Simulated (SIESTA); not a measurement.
**PtRh under changes of volume**

One of the cells (14.557 Å³/atom); the others are scaled copies at fixed shape and fractional positions:

```xyz
2
Lattice="1.3703 0.7911 4.4762 -1.3703 0.7911 4.4762 0.0000 -1.5822 4.4762" Properties=species:S:1:pos:R:3 pbc="T T T"
Pt    0.0000    0.0000    0.0000
Rh    0.0000    0.0000    6.7144
```

The cell comes from a database or a generator and needn't be the stable form of this composition.

| Quantity | Value |
| --- | --- |
| Program | SIESTA 5.4.2 |
| Functional | LDA |
| Potentials or basis | PseudoDojo 0.4 standard (LDA files) |
| Basis | DZP (energy shift 0.003 Ry; two zetas on semicore shells) |
| Grid cutoff | 800 Ry |
| Energy shift | 0.003 Ry |
| k mesh | 11 × 11 × 11 |
| Occupations | fermi-dirac, width 0.05 eV |
| Spin | no spin polarisation |

```tsv
volume (Å³/atom)	energy over the lowest point (meV/atom)	pressure (GPa)
13.684	18.72	12.7
13.975	2.99	5.2
14.266	0.00	-1.4
14.557	8.33	-7.3
14.848	?	?
15.140	54.19	-17.1
15.431	89.25	-21.1
```

Q: What does the run at 14.848 Å³/atom give?

A: Energy over the lowest point 26.83 meV/atom; pressure -12.6 GPa.

Worked out: A Birch-Murnaghan fit of order 3 (a polynomial in V^(-2/3)) to the other rows has its minimum at 14.19 Å³/atom with B0 = V·E''(V) = 314 GPa and B' = 5.0 at fixed shape and positions, which overstates the stiffness. It gives 26.78 meV/atom at 14.848 Å³/atom, against the run's 26.83, and -dE/dV = -12.7 GPa, against -12.6.

Energies are extrapolated to zero smearing.

Caveats: short orbitals over semicore shells can move pressures by several GPa; the basis of atomic orbitals isn't converged, which shifts pressures, moduli and gaps.

Timing: 7 timed runs behind this (LDA single point; inputs of 2 atoms) needed 2.4 to 3.2 min of wall time each (median 2.6 min), on one thread of Intel Xeon 6975P-C (Granite Rapids). Launch command of the longest: `siesta < PtRh.fdf > PtRh.out 2>&1`. The hosts were shared with other jobs, which can slow a run.
